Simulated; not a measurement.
The cell is a measured one (Crystallography Open Database entry 4030790); the temperature and pressure of the measurement aren't taken into account, and nothing was relaxed.

An input for RbLuS2: DFT, PBE, all-electron LAPW, scalar-relativistic.

Command: `dft run input.yaml --threads 1 --pin off --max-ram 3072MiB --backend cpu --events-out ev --progress --plain --runs-dir out` The run took about 150 s on 1 thread of a shared machine.

```yaml
crystal:
  lattice:
    - [1.9954984008, 1.1521015389, 7.61267]
    - [-1.9954984008, 1.1521015389, 7.61267]
    - [0.0, -2.3042030777, 7.61267]
  atoms:
    - { symbol: Rb, position: [0.0, 0.0, 0.0] }
    - { symbol: Lu, position: [0.5, 0.5, 0.5] }
    - { symbol: S, position: [0.2303, 0.2303, 0.2303] }
    - { symbol: S, position: [0.7697, 0.7697, 0.7697] }
kpoints:
  mp_grid: { grid: [9, 9, 9] }
  band_path:
    path:
      - [0.0, 0.0, 0.0]
      - [0.5, 0.5, 0.5]
      - [0.8180641346, 0.1819358654, 0.5]
      - [0.5, -0.1819358654, 0.1819358654]
      - [0.5, 0.0, 0.0]
      - [0.0, 0.0, 0.0]
      - [0.3409679327, -0.3409679327, 0.0]
      - [0.6590320673, 0.0, 0.3409679327]
      - [0.5, 0.0, 0.5]
    npoints: 14
scf:
  occupations: { method: fermi_dirac, width: 0.01 }
hamiltonian:
  xc: pbe
  pseudopotentials: { kind: all_electron, lapw: { basis_error: 0.001 } }
output:
  forces: true
  stress: true
  eigenvalues: true
  populations: true
  dos: { projected: true, de: 0.2, e_range: [-14, 8] }
```

Set-up and iterations as logged by the program (the results part is left out, to be predicted):

```
Rb: projections on atomic orbitals take those of the free atom 1s2 2s2 2p6 3s2 3p6 3d10 4s2 4p6 5s1, of charge +0.00 (hamiltonian.pseudopotentials.projection_atoms)
Lu: projections on atomic orbitals take those of the free atom 1s2 2s2 2p6 3s2 3p6 3d10 4s2 4p6 4d10 4f14 5s2 5p6 5d1 6s2, of charge +0.00 (hamiltonian.pseudopotentials.projection_atoms)
S: projections on atomic orbitals take those of the free atom 1s2 2s2 2p6 3s2 3p4, of charge +0.00 (hamiltonian.pseudopotentials.projection_atoms)
LAPW: plane waves up to 7.598 Å⁻¹, error target 1.0e-3 eV per atom; small_component_spin mean_spin; S in spheres of 1.160 Å, 14 of its electrons in bands, Dirac shells []; Rb in spheres of 1.564 Å, 25 of its electrons in bands, Dirac shells []; Lu in spheres of 1.564 Å, 35 of its electrons in bands, Dirac shells []
Engine: dft
Pseudopotentials: kind: all_electron
Pseudopotential: Rb, LAPW, valence charge 25, Koelling and Harmon's equation, gaussian nucleus
Pseudopotential: Lu, LAPW, valence charge 35, Koelling and Harmon's equation, gaussian nucleus
Pseudopotential: S, LAPW, valence charge 14, Koelling and Harmon's equation, gaussian nucleus
Functional definition: PBE
  parameter kappa = 0.804
  parameter beta = 0.06672455060314922
  exchange = pbe_x(kappa = kappa, mu = beta*pi^2/3)
  correlation = pbe_c(beta = beta)
Crystal: 4 atoms, lattice volume = 105.010 Å³
Basis set: ecut = 219.92835170207113 eV, 781 PW (Γ), FFT grids on a1−a3, a2−a3, a3, exchange–correlation at level 2
Bands: 53, of which v1, the nominal top of the filled ones, is band 44 counted from 1 (43 counted from 0)
Symmetry: 12 space group operations
Space group: R-3m (ITA 166), of the structure as read, at distance tolerance 4.7e-5 Å
k-points: 85 of 729
Non-local potential: Rb, projectors of the file, none
Non-local potential: Lu, projectors of the file, none
Non-local potential: S, projectors of the file, none
Initial density: superposition of atomic densities (chi_scale 0.1, normalization cell, long waves kept (reshape's long-wave potential 0.28 eV rms))
Initial wavefunctions: plane waves of lowest kinetic energy (no species holds an atomic orbital)
Functional: x = pbe(κ = 0.804, μ = 0.2195149727645171), c = pbe(β = 0.06672455060314922)
iter 1 solved again at ethr=3.72e-3 eV; its pass at ethr=1.00e-1 eV (dr2=3.27e0 eV) is discarded
SCF iter   1: F=—  HF=-499099.451376 eV  |F-HF|=—  |Δ(HF+E_count)|=         —  Δρ=3.80e-2  dr2=3.27e0  ethr=3.72e-3  ⟨swp⟩=2.0  Hψ=28297  notcnv=0
SCF iter   2: F=—  HF=-499098.409302 eV  |F-HF|=—  |Δ(HF+E_count)|=    1.04e0  Δρ=1.59e-2  dr2=6.33e-1  ethr=3.72e-3  ⟨swp⟩=2.6  Hψ=13396  notcnv=0
SCF iter   3: F=—  HF=-499098.365610 eV  |F-HF|=—  |Δ(HF+E_count)|=   4.37e-2  Δρ=9.21e-3  dr2=2.04e-1  ethr=7.19e-4  ⟨swp⟩=2.3  Hψ=14470  notcnv=0
SCF iter   4: F=—  HF=-499098.301494 eV  |F-HF|=—  |Δ(HF+E_count)|=   6.41e-2  Δρ=5.07e-3  dr2=6.20e-2  ethr=2.31e-4  ⟨swp⟩=2.0  Hψ=14371  notcnv=0
iter 5 solved again at ethr=6.69e-6 eV; its pass at ethr=7.05e-5 eV (dr2=5.89e-3 eV) is discarded
SCF iter   5: F=—  HF=-499098.296213 eV  |F-HF|=—  |Δ(HF+E_count)|=         —  Δρ=1.76e-3  dr2=5.88e-3  ethr=6.69e-6  ⟨swp⟩=2.0  Hψ=24267  notcnv=0
the basis was enlarged: its passes take 585.6 KiB over the memory plan, 1 of 1 planned eigensolver slots
SCF iter   6: F=—  HF=-499098.299435 eV  |F-HF|=—  |Δ(HF+E_count)|=   3.22e-3  Δρ=4.99e-4  dr2=4.56e-4  ethr=6.68e-6  ⟨swp⟩=3.0  Hψ=15191  notcnv=0
SCF iter   7: F=—  HF=-499098.299966 eV  |F-HF|=—  |Δ(HF+E_count)|=   5.31e-4  Δρ=1.36e-4  dr2=3.11e-5  ethr=5.19e-7  ⟨swp⟩=3.0  Hψ=15209  notcnv=0
SCF iter   8: F=—  HF=-499098.300022 eV  |F-HF|=—  |Δ(HF+E_count)|=   5.56e-5  Δρ=4.43e-5  dr2=4.23e-6  ethr=3.53e-8  ⟨swp⟩=3.0  Hψ=14944  notcnv=0
SCF iter   9: F=—  HF=-499098.300029 eV  |F-HF|=—  |Δ(HF+E_count)|=   7.16e-6  Δρ=1.25e-5  dr2=2.85e-7  ethr=4.81e-9  ⟨swp⟩=3.0  Hψ=14685  notcnv=0
SCF iter  10: F=-499098.300029 eV  HF=-499098.300029 eV  |F-HF|=1.05e-8  |Δ(HF+E_count)|=   6.19e-7  Δρ=4.09e-6  dr2=3.66e-8  ethr=3.24e-10  ⟨swp⟩=3.0  Hψ=14709  notcnv=0
```

What pressure will this run report?

0.43 GPa (positive in compression).

How large will the largest force be?

0.064 eV/Å.

Is there a band gap?

2.30 eV, indirect from Γ to F (0.5, 0, 0.5).
